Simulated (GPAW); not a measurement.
# ScAs (Fm-3m) in GPAW: notebook, part 2 of 2

GPAW 26.7.0. Earlier steps stand in the parts before.

## Step 3: Equation of state, revPBE+D3

File run.py:

```python
import spglib
from ase import Atoms
from ase.calculators.mixing import SumCalculator
from ase.eos import EquationOfState
from ase.io import Trajectory, read
from ase.units import GPa
from dftd3.ase import DFTD3
from gpaw import GPAW, PW

atoms = read('ScAs.cif')
cell, positions, numbers = spglib.find_primitive(
    (atoms.cell[:], atoms.get_scaled_positions(), atoms.numbers), symprec=1e-4)
atoms = Atoms(numbers, cell=cell, scaled_positions=positions, pbc=True)

traj = Trajectory('eos.traj', 'w')
volumes, energies = [], []
for x in [0.94, 0.96, 0.98, 1.0, 1.02, 1.04, 1.06]:
    a = atoms.copy()
    a.set_cell(atoms.cell * x**(1 / 3), scale_atoms=True)
    calc = GPAW(mode=PW(600),
                xc='revPBE',
                kpts={'size': (8, 8, 8), 'gamma': True},
                occupations={'name': 'fermi-dirac', 'width': 0.05},
                nbands=18,
                convergence={'density': 1e-05, 'energy': 1e-05},
                maxiter=150,
                txt=f'eos-{x:.2f}.txt')
    a.calc = SumCalculator([calc, DFTD3(method='revpbe', damping='d3zero')])
    energies.append(a.get_potential_energy())
    volumes.append(a.get_volume())
    p = -a.get_stress()[:3].mean() / GPa
    calc.write(f'eos-{x:.2f}.gpw')
    traj.write(a)
    print(f'{x:.2f} {volumes[-1]:10.4f} A^3 {energies[-1]:14.6f} eV {p:9.3f} GPa', flush=True)

v0, e0, B = EquationOfState(volumes, energies, eos='birchmurnaghan').fit()
print(f'V0 = {v0:.4f} A^3, E0 = {e0:.6f} eV, B0 = {B / GPa:.2f} GPa')
```

File ScAs.cif:

```cif
data_ScAs
_cell_length_a 5.46400000
_cell_length_b 5.46400000
_cell_length_c 5.46400000
_cell_angle_alpha 90.00000000
_cell_angle_beta 90.00000000
_cell_angle_gamma 90.00000000
_space_group_name_H-M_alt 'Fm-3m'
_space_group_name_Hall '-F 4 2 3'
_space_group_IT_number 225
loop_
_space_group_symop_operation_xyz
'x,y,z'
'-x,-y,-z'
'-y,x,z'
'y,-x,-z'
'-x,-y,z'
'x,y,-z'
'y,-x,z'
'-y,x,-z'
'x,-y,-z'
'-x,y,z'
'-y,-x,-z'
'y,x,z'
'-x,y,-z'
'x,-y,z'
'y,x,-z'
'-y,-x,z'
'z,x,y'
'-z,-x,-y'
'z,-y,x'
'-z,y,-x'
'z,-x,-y'
'-z,x,y'
'z,y,-x'
'-z,-y,x'
'-z,x,-y'
'z,-x,y'
'-z,-y,-x'
'z,y,x'
'-z,-x,y'
'z,x,-y'
'-z,y,x'
'z,-y,-x'
'y,z,x'
'-y,-z,-x'
'x,z,-y'
'-x,-z,y'
'-y,z,-x'
'y,-z,x'
'-x,z,y'
'x,-z,-y'
'-y,-z,x'
'y,z,-x'
'-x,-z,-y'
'x,z,y'
'y,-z,-x'
'-y,z,x'
'x,-z,y'
'-x,z,-y'
'x,y+1/2,z+1/2'
'-x,-y+1/2,-z+1/2'
'-y,x+1/2,z+1/2'
[... 62 lines left out ...]
'-z+1/2,-x,-y+1/2'
'z+1/2,-y,x+1/2'
'-z+1/2,y,-x+1/2'
'z+1/2,-x,-y+1/2'
'-z+1/2,x,y+1/2'
'z+1/2,y,-x+1/2'
'-z+1/2,-y,x+1/2'
'-z+1/2,x,-y+1/2'
'z+1/2,-x,y+1/2'
'-z+1/2,-y,-x+1/2'
'z+1/2,y,x+1/2'
'-z+1/2,-x,y+1/2'
'z+1/2,x,-y+1/2'
'-z+1/2,y,x+1/2'
'z+1/2,-y,-x+1/2'
'y+1/2,z,x+1/2'
'-y+1/2,-z,-x+1/2'
'x+1/2,z,-y+1/2'
'-x+1/2,-z,y+1/2'
'-y+1/2,z,-x+1/2'
'y+1/2,-z,x+1/2'
'-x+1/2,z,y+1/2'
'x+1/2,-z,-y+1/2'
'-y+1/2,-z,x+1/2'
'y+1/2,z,-x+1/2'
'-x+1/2,-z,-y+1/2'
'x+1/2,z,y+1/2'
'y+1/2,-z,-x+1/2'
'-y+1/2,z,x+1/2'
'x+1/2,-z,y+1/2'
'-x+1/2,z,-y+1/2'
'x+1/2,y+1/2,z'
'-x+1/2,-y+1/2,-z'
'-y+1/2,x+1/2,z'
'y+1/2,-x+1/2,-z'
'-x+1/2,-y+1/2,z'
'x+1/2,y+1/2,-z'
'y+1/2,-x+1/2,z'
'-y+1/2,x+1/2,-z'
'x+1/2,-y+1/2,-z'
'-x+1/2,y+1/2,z'
'-y+1/2,-x+1/2,-z'
'y+1/2,x+1/2,z'
'-x+1/2,y+1/2,-z'
'x+1/2,-y+1/2,z'
'y+1/2,x+1/2,-z'
'-y+1/2,-x+1/2,z'
'z+1/2,x+1/2,y'
'-z+1/2,-x+1/2,-y'
'z+1/2,-y+1/2,x'
'-z+1/2,y+1/2,-x'
'z+1/2,-x+1/2,-y'
'-z+1/2,x+1/2,y'
'z+1/2,y+1/2,-x'
'-z+1/2,-y+1/2,x'
'-z+1/2,x+1/2,-y'
'z+1/2,-x+1/2,y'
'-z+1/2,-y+1/2,-x'
'z+1/2,y+1/2,x'
'-z+1/2,-x+1/2,y'
'z+1/2,x+1/2,-y'
'-z+1/2,y+1/2,x'
'z+1/2,-y+1/2,-x'
'y+1/2,z+1/2,x'
'-y+1/2,-z+1/2,-x'
'x+1/2,z+1/2,-y'
'-x+1/2,-z+1/2,y'
'-y+1/2,z+1/2,-x'
'y+1/2,-z+1/2,x'
'-x+1/2,z+1/2,y'
'x+1/2,-z+1/2,-y'
'-y+1/2,-z+1/2,x'
'y+1/2,z+1/2,-x'
'-x+1/2,-z+1/2,-y'
'x+1/2,z+1/2,y'
'y+1/2,-z+1/2,-x'
'-y+1/2,z+1/2,x'
'x+1/2,-z+1/2,y'
'-x+1/2,z+1/2,-y'
loop_
_atom_site_label
_atom_site_type_symbol
_atom_site_symmetry_multiplicity
_atom_site_Wyckoff_symbol
_atom_site_fract_x
_atom_site_fract_y
_atom_site_fract_z
_atom_site_occupancy
As1 As 4 b 0.5000000000 0.0000000000 0.0000000000 1
Sc1 Sc 4 a 0.0000000000 0.0000000000 0.0000000000 1
```

Potentials or basis: the program's PAW data sets (release 1.2.1) made for this functional, pw.

Started as:

```sh
$ OMP_NUM_THREADS=1 python run.py
```

What it wrote:

```text
__  _  _
 | _ |_)|_||  |
 |__||  | ||/\| - 26.7.0

Input parameters:
  mode=PW(ecut=600.0),
  convergence={'density': 1e-05, 'energy': 1e-05},
  kpts=MonkhorstPack(size=(8, 8, 8), gamma=True),
  maxiter=150,
  nbands=18,
  occupations=Occupations(name='fermi-dirac', width=0.05),
  xc=XC(name='revPBE')

Diagonalizing LCAO Hamiltonian
Converting LCAO to pw mode

               As

       Sc

Atoms  # Å, Bohr magnetons
|   | symbol |        x |        y |        z |    initial magnetic moments |
|---|--------|----------|----------|----------|-----------------------------|
| 0 |     As | 2.713664 | 2.713664 | 2.713664 | ( 0.0000,  0.0000,  0.0000) |
| 1 |     Sc | 0.000000 | 0.000000 | 0.000000 | ( 0.0000,  0.0000,  0.0000) |

Unit cell  # Å
| periodic |        x |        y |        z |  lengths |    angles |
|----------|----------|----------|----------|----------|-----------|
|      yes | 0.000000 | 2.713664 | 2.713664 | 3.837700 | 60.000000 |
|      yes | 2.713664 | 0.000000 | 2.713664 | 3.837700 | 60.000000 |
|      yes | 2.713664 | 2.713664 | 0.000000 | 3.837700 | 60.000000 |

Number of symmetries: 48
Symmetry operations  # r_c * U_cc + t_c -> r_c
|    | kind |            matrix            |
|----|------|------------------------------|
|  0 |  σ   |  1, 0, 0,  1, 0,-1,  1,-1, 0 |
|  1 |  C2  |  1, 0, 0,  1,-1, 0,  1, 0,-1 |
|  2 |  E   |  1, 0, 0,  0, 1, 0,  0, 0, 1 |
|  3 |  σ   |  1, 0, 0,  0, 0, 1,  0, 1, 0 |
|  4 |  C4  |  1, 0,-1,  1, 0, 0,  1,-1, 0 |
|  5 |  S6  |  1, 0,-1,  1,-1, 0,  1, 0, 0 |
|  6 |  σ   |  1, 0,-1,  0, 1,-1,  0, 0,-1 |
|  7 |  C3  |  1, 0,-1,  0, 0,-1,  0, 1,-1 |
|  8 |  S6  |  1,-1, 0,  1, 0, 0,  1, 0,-1 |
|  9 |  C4  |  1,-1, 0,  1, 0,-1,  1, 0, 0 |
| 10 |  C3  |  1,-1, 0,  0,-1, 1,  0,-1, 0 |
| 11 |  σ   |  1,-1, 0,  0,-1, 0,  0,-1, 1 |
| 12 |  σ   |  0, 1, 0,  1, 0, 0,  0, 0, 1 |
| 13 |  C4  |  0, 1, 0,  0, 1,-1, -1, 1, 0 |
| 14 |  C3  |  0, 1, 0,  0, 0, 1,  1, 0, 0 |
| 15 |  S6  |  0, 1, 0, -1, 1, 0,  0, 1,-1 |
| 16 |  C2  |  0, 1,-1,  1, 0,-1,  0, 0,-1 |
| 17 |  σ   |  0, 1,-1,  0, 1, 0, -1, 1, 0 |
| 18 |  S4  |  0, 1,-1,  0, 0,-1,  1, 0,-1 |
| 19 |  C4  |  0, 1,-1, -1, 1, 0,  0, 1, 0 |
| 20 |  C3  |  0, 0, 1,  1, 0, 0,  0, 1, 0 |
| 21 |  σ   |  0, 0, 1,  0, 1, 0,  1, 0, 0 |
| 22 |  S6  |  0, 0, 1,  0,-1, 1, -1, 0, 1 |
| 23 |  C4  |  0, 0, 1, -1, 0, 1,  0,-1, 1 |
| 24 |  S4  |  0, 0,-1,  1, 0,-1,  0, 1,-1 |
| 25 |  C3  |  0, 0,-1,  0, 1,-1,  1, 0,-1 |
| 26 |  C2  |  0, 0,-1,  0,-1, 0, -1, 0, 0 |
| 27 |  S6  |  0, 0,-1, -1, 0, 0,  0,-1, 0 |
| 28 |  S4  |  0,-1, 1,  1,-1, 0,  0,-1, 0 |
| 29 |  C4  |  0,-1, 1,  0, 0, 1, -1, 0, 1 |
| 30 |  C2  |  0,-1, 1,  0,-1, 0,  1,-1, 0 |
| 31 |  σ   |  0,-1, 1, -1, 0, 1,  0, 0, 1 |
| 32 |  C3  |  0,-1, 0,  1,-1, 0,  0,-1, 1 |
| 33 |  S6  |  0,-1, 0,  0, 0,-1, -1, 0, 0 |
| 34 |  S4  |  0,-1, 0,  0,-1, 1,  1,-1, 0 |
| 35 |  C2  |  0,-1, 0, -1, 0, 0,  0, 0,-1 |
| 36 |  C2  | -1, 1, 0,  0, 1, 0,  0, 1,-1 |
| 37 |  S6  | -1, 1, 0,  0, 1,-1,  0, 1, 0 |
| 38 |  S4  | -1, 1, 0, -1, 0, 1, -1, 0, 0 |
| 39 |  C3  | -1, 1, 0, -1, 0, 0, -1, 0, 1 |
| 40 |  S6  | -1, 0, 1,  0, 0, 1,  0,-1, 1 |
| 41 |  C2  | -1, 0, 1,  0,-1, 1,  0, 0, 1 |
| 42 |  C3  | -1, 0, 1, -1, 1, 0, -1, 0, 0 |
| 43 |  S4  | -1, 0, 1, -1, 0, 0, -1, 1, 0 |
| 44 |  C2  | -1, 0, 0,  0, 0,-1,  0,-1, 0 |
| 45 |  i   | -1, 0, 0,  0,-1, 0,  0, 0,-1 |
| 46 |  σ   | -1, 0, 0, -1, 1, 0, -1, 0, 1 |
| 47 |  C2  | -1, 0, 0, -1, 0, 1, -1, 1, 0 |

BZ-sampling:
  Number of BZ points: 512
  Number of IBZ points: 29

  Monkhorst-Pack size: [8, 8, 8]
  Monkhorst-Pack shift: [0.0625, 0.0625, 0.0625]

K-points  # in reciprocal-cell coordinates
|     |                                coordinates |     weight |
|-----|--------------------------------------------|------------|
|   0 | (  0.00000000,   0.00000000,   0.00000000) | 0.00195312 |
|   1 | (  0.12500000,   0.12500000,   0.00000000) | 0.01171875 |
|   2 | (  0.12500000,   0.12500000,   0.12500000) | 0.01562500 |
|   3 | (  0.25000000,   0.12500000,   0.12500000) | 0.02343750 |
|   4 | (  0.25000000,   0.25000000,   0.00000000) | 0.01171875 |
|   5 | (  0.25000000,   0.25000000,   0.12500000) | 0.04687500 |
|   6 | (  0.25000000,   0.25000000,   0.25000000) | 0.01562500 |
|   7 | (  0.37500000,   0.25000000,  -0.37500000) | 0.04687500 |
|   8 | (  0.37500000,   0.25000000,   0.12500000) | 0.04687500 |
|   9 | (  0.37500000,   0.25000000,   0.25000000) | 0.04687500 |
| ... |                                            |            |
|  28 | (  0.50000000,   0.50000000,   0.50000000) | 0.00781250 |

Plane wave coefficients: 1363
Cutoff: 600.0 eV

Spin-components: 1 (collinear spins)
Bands:           18
Projectors:      11
Spin-degeneracy: 2
Datatype:        complex128

Parallelization:
  kpt:    1
  domain: 1
  band:   1

Density:
  Valence electrons: 16.0
  Components: 1
  Grid points: [24 24 24]
  Charge: 0.0  # |e|

Potential:
  Grid points: [24 24 24]

species:
  As:
    name:    Arsenic
    Z:       33.0
    valence: 5
    core:    28
    charge:  0.0  # [|e|]
    compensation charges:
      type: gauss
      rc: 0.33  # [Å]
      lmax: 2
    cutoffs:
      filter: 1.87  # [Å]
      core: 2.96  # [Å]
    projectors
    | kind |    occ | energy [eV] | rcut [Å] |
    |------|--------|-------------|----------|
    |   4s |  2.000 |     -14.425 |    1.058 |
    |   4p |  3.000 |      -5.155 |    1.058 |
    |    s |        |      12.786 |    1.058 |
    |    p |        |      22.056 |    1.058 |
    |    d |        |       0.000 |    1.058 |

    Using partial waves for As as LCAO basis

  Sc:
    name:    Scandium
    Z:       21.0
    valence: 11
    core:    10
    charge:  0.0  # [|e|]
    compensation charges:
      type: gauss
      rc: 0.39  # [Å]
      lmax: 2
    cutoffs:
      filter: 2.14  # [Å]
      core: 1.08  # [Å]
    projectors
    | kind |    occ | energy [eV] | rcut [Å] |
    |------|--------|-------------|----------|
    |   3s |  2.000 |     -55.100 |    1.228 |
    |   4s |  2.000 |      -4.149 |    1.228 |
    |   3p |  6.000 |     -33.647 |    1.281 |
    |   4p |  0.000 |      -1.463 |    1.281 |
    |   3d |  1.000 |      -3.186 |    1.196 |
    |    d |        |      24.025 |    1.196 |

    Using partial waves for Sc as LCAO basis

Reference energy: -82299.702182  # eV

eigensolver:
  PPCG
  Converge bands: occupied
  niter=2

density mixing:
  MSR1-Mixer
  Pratt-step length: 0.05
  Maximum mixing coefficient: 0.75
  Old densities: 10
  SVD Regularization: 0.005
  Good broyden scale: 1.0
  Trust region scale: 1.0
  Backstep threshold: 4.0
  History deletion threshold: 6.0
  Fourier metric: weight=20.0, sigma=0.015

occupation numbers:
  Fermi-Dirac:
    width: 0.0500  # eV

poisson solver:
  ecut: 4800.0  # eV

xc functional:
  name: revPBE with 2 nearest neighbor stencil

convergence criteria:
- Maximum integral of absolute [dens]ity change: 1e-05 electrons / valence electron
- Maximum [total energy] change in last 3 cyles: 1e-05 eV / valence electron
- Maximum integral of absolute [eigenst]ate change: 4e-08 eV^2 / valence electron
maximum number of iterations: 150

SCF iterations
|iter     | |      energy | eigst |  dens |
|---------|-|-------------|-------|-------|
|iter:   1| |  -11.645228 | -0.01 |       |
|iter:   2| |  -11.582965 | -1.92 | -1.15 |
|iter:   3| |  -11.453009 | -1.44 | -1.20 |
|iter:   4| |  -11.464292 | -3.05 | -1.67 |
|iter:   5| |  -11.469448 | -2.85 | -1.94 |
|iter:   6| |  -11.469441 | -4.71 | -3.30 |
|iter:   7| |  -11.469441c| -6.49 | -3.83 |
|iter:   8| |  -11.469441c| -6.85 | -4.26 |
|iter:   9| |  -11.469441c| -7.78c| -5.35c|

Converged in 9 steps
Energy contributions relative to reference atoms: (reference = -82299.702182)

Energy contributions:
  Kinetic:          16.977775
  Coulomb:         -16.203799
  Zero:              0.116188
  External:          0.000000
  Xc:              -12.358317
  Entropy:          -0.002575
  Spinorbit:         0.000000
  ----------------------------
  Free energy:     -11.470729
  Extrapolated:    -11.469441

dipole moment: (-14.519103, -14.519103, -14.519103)  # |e|*Ang

Fermi level: 7.186
Eigenvalues  # (at kpt = [0.000, 0.000, 0.000])
| band index |      eig [eV] | occ [0-2] |
|------------|---------------|-----------|
|          0 |       -42.424 |     2.000 |
|          1 |       -20.978 |     2.000 |
|          2 |       -20.978 |     2.000 |
|          3 |       -20.978 |     2.000 |
|          4 |        -4.505 |     2.000 |
|          5 |         8.168 |     0.000 |
|          6 |         8.168 |     0.000 |
|          7 |         8.168 |     0.000 |
|          8 |         8.234 |     0.000 |
|          9 |         8.234 |     0.000 |
|         10 |         8.234 |     0.000 |
|         11 |         8.662 |     0.000 |
|         12 |         8.662 |     0.000 |
|        ... |               |           |
|         17 |        18.719 |     0.000 |

No gap
No difference between direct/indirect transitions

Stress tensor  # eV/Ang^3
|         x |         y |         z |
|-----------|-----------|-----------|
| -0.029296 | -0.000000 | -0.000000 |
| -0.000000 | -0.029296 |  0.000000 |
| -0.000000 |  0.000000 | -0.029296 |

# Writing to eos-0.98.gpw (mode='')
```

Results:

| Item | Value |
| --- | --- |
| Equilibrium volume | 20.35 Å³/atom |
| Bulk modulus | 84 GPa |
| Pressure derivative of the bulk modulus | 3.5 |

Energy against volume, from the lowest point:
| volume (Å³/atom) | energy (meV/atom) |
| --- | --- |
| 19.168 | 19.83 |
| 19.576 | 8.25 |
| 19.983 | 1.79 |
| 20.391 | 0.00 |
| 20.799 | 2.48 |
| 21.207 | 8.85 |
| 21.615 | 18.78 |
